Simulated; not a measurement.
SnAu: what symmetry allows forces and stress to be

```xyz
4
Lattice="4.3140 0.0000 0.0000 -2.1570 3.7360 0.0000 0.0000 0.0000 5.5120" Properties=species:S:1:pos:R:3 pbc="T T T"
Sn    0.0000    2.4907    1.3780
Sn    2.1570    1.2453    4.1340
Au    0.0000    0.0000    0.2250
Au    0.0000    0.0000    2.7560
```

Method: DFT PBE, scalar-relativistic, plane waves, PAW.

Settings: cutoff 420 eV, Γ-centred mesh 12×12×8 on the computed 4-atom cell, Gaussian smearing of 0.10 eV; no spin polarisation.

This distorted cell has space group P3m1, with 6 operations.

**Question.** Without a calculation: in which directions can each atom feel a force?

**Answer.** A force must be left unchanged by every operation that keeps its atom in place, so it lies in the space that those operations leave fixed. Atoms that the group maps onto each other feel forces of one size.
```tsv
atom	site symmetry	operations at the site	equivalent to atom	allowed force (Cartesian)
Sn1	3m.	6	1	along (0.00, 0.00, 1.00)
Sn2	3m.	6	2	along (0.00, 0.00, 1.00)
Au3	3m.	6	3	along (0.00, 0.00, 1.00)
Au4	3m.	6	4	along (0.00, 0.00, 1.00)
```

That leaves 4 independent force components of 12, tied by 1 condition that the forces sum to zero, so 3 remain. A relaxation in this cell that keeps the symmetry moves the atoms in these directions alone.

**Question.** And the stress tensor?

**Answer.** It must be invariant under the point group, which leaves 2 independent components: yz, xz, xy vanish; xx = yy.

**Question.** Do the computed values obey this?

**Answer.** Yes. Forces (eV/Å):
```
Sn1  0.000  0.000  0.293
Sn2  0.000  0.000  0.264
Au3  0.000  0.000 -3.103
Au4  0.000  0.000  2.546
```

Stress (GPa, compression positive, xx yy zz yz xz xy): 7.29 7.29 12.42 0.00 0.00 0.00. The program imposes the same operations on density, forces and stress, so this confirms the analysis and is no independent test of the calculation.

Spin–orbit coupling is left out, which can shift energies with elements as heavy as these.

Timing: the PBE single point behind this (4 atoms in its input) needed 66 s of wall time on one thread (processor not recorded). The program was a development build.
